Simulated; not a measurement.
**Ag2HgI4: the band gap up the ladder of functionals**

The task here is to estimate one member of a computed series from the others.

The runs shown are made with an electronic-structure code. PAW datasets, plane waves. (Simulation; spin polarisation is off.)

## The cell

The cell was relaxed beforehand with r2SCAN.

The symmetry is I-4 (No. 82, tetragonal); a = 6.427 Å, c = 12.948 Å in the conventional setting, 38.20 Å³ an atom. Near Ag stand 4 I at 2.85 Å; near Hg stand 4 I at 2.84 Å; near I stand 1 Hg at 2.84 Å and 2 Ag at 2.85 Å.

As a file:

```
CELL_PARAMETERS angstrom
-3.21362 3.21362 6.47383
3.21362 -3.21362 6.47383
3.21362 3.21362 -6.47383
ATOMIC_POSITIONS crystal
Ag 0.50000 0.50000 0.00000
Ag 0.75000 0.25000 0.50000
Hg 0.00000 0.00000 0.00000
I 0.36739 0.39548 0.49940
I 0.60452 0.10393 0.97192
I 0.89607 0.86799 0.50060
I 0.13201 0.63261 0.02808
```

The first run:

input.yaml

```yaml
crystal:
  lattice:
    - [-3.2136242449, 3.2136242449, 6.4738282802]
    - [3.2136242449, -3.2136242449, 6.4738282802]
    - [3.2136242449, 3.2136242449, -6.4738282802]
  atoms:
    - { symbol: Ag, position: [0.5, 0.5, 0.0] }
    - { symbol: Ag, position: [0.75, 0.25, 0.5] }
    - { symbol: Hg, position: [0.0, 0.0, 0.0] }
    - { symbol: I, position: [0.3673929998, 0.3954772848, 0.4994037682] }
    - { symbol: I, position: [0.6045227152, 0.1039264835, 0.971915715] }
    - { symbol: I, position: [0.8960735165, 0.8679892316, 0.5005962318] }
    - { symbol: I, position: [0.1320107684, 0.6326070002, 0.028084285] }
kpoints:
  mp_grid: { grid: [6, 6, 6] }
  band_path:
    path:
      - [[0.0, 0.0, 0.0], [2.215673961107e-18, -2.215673961107e-18, 0.5], [0.25, 0.25, 0.25], [2.236057892709e-17, 0.5, -2.236057892709e-17], [0.0, 0.0, 0.0], [0.5, 0.5, -0.5], [0.311603849079, 0.688396150921, -0.311603849079]]
      - [[-0.311603849079, 0.311603849079, 0.311603849079], [0.0, 0.0, 0.0]]
      - [[2.215673961107e-18, -2.215673961107e-18, 0.5], [-0.123207698158, 0.123207698158, 0.5]]
      - [[0.5, 0.5, -0.123207698158], [0.5, 0.5, -0.5]]
    npoints: 10
hamiltonian:
  xc: pbe
scf:
  occupations: { method: fermi_dirac, width: 0.02 }
  n_extra_bands: 5
output:
  forces: true
  stress: true
  eigenvalues: true
```

Started as:

```bash
$ dft run input.yaml --threads 2 --pin off --max-ram 18432MiB --backend cpu --events-out ev --progress --plain --runs-dir out
```

Steps of the session up to this table: Band structure with PBE; r2SCAN; Single point with HSE06; Single point with PBE+SOC; Single point with PBE0.

One table of the session follows, with a row left open; its other results are not shown here.

```
  level  gap (eV)
    PBE      1.24
 r2SCAN      1.59
  HSE06         ?
PBE+SOC      1.00
   PBE0      2.88
```

Q: Estimate the row for HSE06 from the others.

**Answer.** gap (eV): 2.22. In the column «gap (eV)» it lies between r2SCAN (1.59) and PBE0 (2.88).

Meshes: PBE 6×6×6, r2SCAN 6×6×6, HSE06 4×4×4, PBE+SOC 6×6×6, PBE0 4×4×4

Against HSE06, PBE is short by 0.98 eV, at 56 % of it, and r2SCAN 71 %. PBE0 lies 0.66 eV above HSE06, which differs from it by screening the long-range exchange.

Caveats from the session: Warnings in the runs' records: stress exchange threshold loose, stress scf threshold loose.

Cost: 5 timed runs behind this (inputs of 7 atoms) needed 12 s to 2.3 min of wall time each (median 59 s), on 2 threads of AMD EPYC 7R13 (Zen 3), plus one NVIDIA H100 GPU for 3 of the runs. Among them: PBE band structure, 54 s on 2 threads; r2SCAN single point, 59 s on 2 threads; HSE06 single point, 1.9 min on one NVIDIA H100 GPU, with 2 threads; PBE0 single point, 2.3 min on one NVIDIA H100 GPU, with 2 threads. This isn't a like-for-like benchmark. The hosts were shared, so the times are rough. The program was a development build.
